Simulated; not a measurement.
## Run, NaAsS₂

Input file of the program:

```yaml
crystal:
  lattice:
    - [7.8285692, 0.0, 0.0]
    - [0.0, 11.22727993, 0.0]
    - [-3.70464441, 0.0, 4.11586056]
  atoms:
    - { symbol: S, position: [0.5922, 0.1242, 0.8169] }
    - { symbol: S, position: [0.4078, 0.6242, 0.6831] }
    - { symbol: S, position: [0.4078, 0.8758, 0.1831] }
    - { symbol: S, position: [0.5922, 0.3758, 0.3169] }
    - { symbol: Na, position: [0.5095, 0.1246, 0.2408] }
    - { symbol: Na, position: [0.4905, 0.6246, 0.2592] }
    - { symbol: Na, position: [0.4905, 0.8754, 0.7592] }
    - { symbol: Na, position: [0.5095, 0.3754, 0.7408] }
    - { symbol: S, position: [0.0232, 0.1607, 0.6535] }
    - { symbol: S, position: [0.9768, 0.6607, 0.8465] }
    - { symbol: S, position: [0.9768, 0.8393, 0.3465] }
    - { symbol: S, position: [0.0232, 0.3393, 0.1535] }
    - { symbol: As, position: [0.9606, 0.1416, 0.1827] }
    - { symbol: As, position: [0.0394, 0.6416, 0.3173] }
    - { symbol: As, position: [0.0394, 0.8584, 0.8173] }
    - { symbol: As, position: [0.9606, 0.3584, 0.6827] }
  symmetry: { tolerance: 0.0003 }
kpoints:
  mp_grid: { grid: [5, 3, 6], shift: [0, 0, 0] }
magnetization:
  spin_polarized: false
scf:
  occupations: { method: fermi_dirac, width: 0.0118 }
  lower_state_search: "off"
  max_iter: 200
hamiltonian:
  pseudopotentials: { kind: paw }
  xc: r2scan
basis:
  ecutwfc: 500
  fft_grid_basis: typed
output:
  forces: true
  stress: true
  eigenvalues: true
  bader: true
  populations: true
  elf: true
  write_potential: true
  volumetric_format: npy
  dos:
    e_range: [-12, 8]
    de: 0.05
    projected: { site_lists: { As: [As], Na: [Na], S: [S] } }
checkpoint:
  read: saved_state
```

The run starts from an earlier solution of this cell. 

Excerpt of what it printed:

```
Pseudopotentials: kind: paw
Pseudopotential: S, paw, valence charge 6, recommended cutoff 500 eV (meta_gga), S.paw
Pseudopotential: Na, paw, valence charge 9, recommended cutoff 500 eV (meta_gga), Na.paw
Pseudopotential: As, paw, valence charge 15, recommended cutoff 500 eV (meta_gga), As.paw
Functional definition: r2SCAN
  exchange = r2scan_x(k0 = k0, k1 = k1, a1 = a1)
  correlation = r2scan_c
Crystal: 16 atoms, lattice volume = 361.758 Å³
Basis set: ecut = 500 eV, 9165 PW (Γ), exchange–correlation on 240×360×180 points (64 copies of the dense FFT grid, shifted against one another)
Bands: 88, of which v1, the nominal top of the filled ones, is band 72 counted from 1 (71 counted from 0)
Symmetry: 4 space group operations
Space group: P21/c (ITA 14), of the structure as read, at distance tolerance 2.1e-3 Å
k-points: 32 of 90
Initial density: read from a saved state, or passed on in memory by an earlier SCF of this step, an earlier step, the calling program or the single point that the run made first
Functional: x = r2scan, c = r2scan; τ floored in thin density (d = 2e-4 eV/Å³)
SCF iter   1: F=-32670.6779 eV  Δρ=6.65e-4  dr2=8.62e-4  dr2_τ=4.33e-4
SCF iter   2: F=-32670.6783 eV  Δρ=3.44e-4  dr2=1.69e-4  dr2_τ=1.06e-4
SCF iter   3: F=-32670.6784 eV  Δρ=8.02e-5  dr2=1.89e-5  dr2_τ=4.26e-6
SCF iter   4: F=-32670.6783 eV  Δρ=1.80e-5  dr2=1.22e-6  dr2_τ=1.49e-7
SCF iter   5: F=-32670.6783 eV  Δρ=9.25e-6  dr2=1.63e-7  dr2_τ=6.30e-8
SCF iter   6: F=-32670.6783 eV  Δρ=2.28e-6  dr2=1.40e-8  dr2_τ=2.89e-9
Free energy (F): -32670.6783 eV
Harris-Foulkes:  -32670.6783 eV  (|F-HF|=2.06e-8)
Internal energy: -32670.6783 eV  (E = F + TS)
E sigma→0 (E₀):  -32670.6783 eV
Fermi energy:    5.2389 eV
--- Per-component energies (eV) ---
  E_band       = -2192.0718
  E_kinetic    = 1748.6300
  E_local      = -15088.0746  (includes V_loc(G=0)·N_el)
  E_nonlocal   = -1985.6190
  E_hartree    = 6873.9132
  E_xc         = -1178.3784
  E_vxc        = -1317.1350  (∫ρ·V_xc dr)
  E_paw        = -13337.8752  (= ΣΔE_a)
  E_vpaw       = 627.9573  (= ΣTr[D̂ρ^β])
  E_aug_tail   =  0.0000  (compensation charges beyond the density's cutoff)
  E_vtau       = 74.3436  (kinetic-family band-sum trace: ∫τ·v_τ [+ j·A + Jᵃ·Aᵃ] dr)
  E_ewald      = -9696.4614
  E_core_change = -6.8128  (= ΣΔE_core)
  E_smearing   =  0.0000  (= −TS)
--- Forces (eV/Å), atoms counted from 1 ---
  atom   1  S     -0.2741    -0.0541    -0.2775
  atom   2  S      0.2741    -0.0541     0.2775
  atom   3  S      0.2741     0.0541     0.2775
  atom   4  S     -0.2741     0.0541    -0.2775
  atom   5  Na     0.0118     0.0033    -0.0167
  atom   6  Na    -0.0118     0.0033     0.0167
  atom   7  Na    -0.0118    -0.0033     0.0167
  atom   8  Na     0.0118    -0.0033    -0.0167
  atom   9  S     -0.0029    -0.2278     0.1677
  atom  10  S      0.0029    -0.2278    -0.1677
  atom  11  S      0.0029     0.2278    -0.1677
  atom  12  S     -0.0029     0.2278     0.1677
  atom  13  As     0.2598    -0.1901     0.1194
  atom  14  As    -0.2598    -0.1901    -0.1194
  atom  15  As    -0.2598     0.1901    -0.1194
  atom  16  As     0.2598     0.1901     0.1194
--- Stress (GPa, compression-positive) ---
        1.7228       0.0000       0.1684
        0.0000       1.7415       0.0000
        0.1684       0.0000       2.0686
  P = ⅓ Tr σ = 1.8443 GPa (18.443 kbar)
--- Bader charges: 16 sites ---
  site symbol  charge [e]  shift [e]
     0      S     -0.9883     0.0011
     1      S     -0.9883     0.0011
     2      S     -0.9882     0.0011
     3      S     -0.9882     0.0011
     4     Na      0.8639     0.0003
     5     Na      0.8639     0.0003
     6     Na      0.8639     0.0003
     7     Na      0.8639     0.0003
     8      S     -0.7511     0.0004
     9      S     -0.7510     0.0004
    10      S     -0.7510     0.0004
    11      S     -0.7510     0.0004
    12     As      0.8753     0.0010
    13     As      0.8753     0.0010
    14     As      0.8754     0.0010
    15     As      0.8754     0.0010
```

Absolute energies hang on the potentials; compare differences alone.

Origin: a database entry at a rescaled volume.

Cost: the run behind this (16 atoms in its input) took 4.6 min (wall time) on one thread (processor not recorded). The program was a development build.
